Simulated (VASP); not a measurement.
# Results of a VASP single-point calculation on CuCl (strained database structure)

POSCAR

```
Cu Cl
 1.0000000000000000
     1.9362730274051947    1.1179077535970008    3.1616189682000000
    -1.9362730274051947    1.1179077535970008    3.1616189682000000
     0.0000000000000000   -2.2358155071940016    3.1616189682000000
 Cu  Cl
   1   1
Cartesian
 -0.0000000000000001 -0.0000000000000001  9.4041231067958702
 -0.0000000000000000  0.0000000000000000  2.2907054565759313
```

The gap between bands v and c is 0.82 eV and the least direct gap is 0.82 eV.

Band v is the last that the valence electrons fill when counted band by band, and c is the next. Levels in eV from the top of v:

```csv
point,v−1,v,c,c+1
Γ,0.00,0.00,0.82,7.21
X,-1.01,-1.01,3.70,4.79
K,-0.93,-0.80,4.51,5.40
L,-0.52,-0.52,3.23,6.98
W,-1.02,-0.71,5.28,5.55
```

Problem. Which of these levels of theory gave these results?
A. r²SCAN
B. PBE
C. PBEsol
D. HSE06
E. LDA
F. PBE with spin–orbit coupling
G. PBE0

Solution. A.

The INCAR was:

```
EDIFF = 1E-7
LREAL = .FALSE.
NELM = 120
PREC = Accurate
LWAVE = .FALSE.
METAGGA = R2SCAN
SIGMA = 0.01
ISIF = 2
ISMEAR = 0
IBRION = -1
LASPH = .TRUE.
LCHARG = .FALSE.
ALGO = Normal
NSW = 0
ENCUT = 520
NBANDS = 16
```

The r2SCAN single point behind this (2 atoms in its input) took 3.5 min (wall time) on one MPI rank of Intel Xeon Platinum 8488C. The command was `mpirun -np 1 vasp_std`. The host was shared with other jobs, which can slow a run.
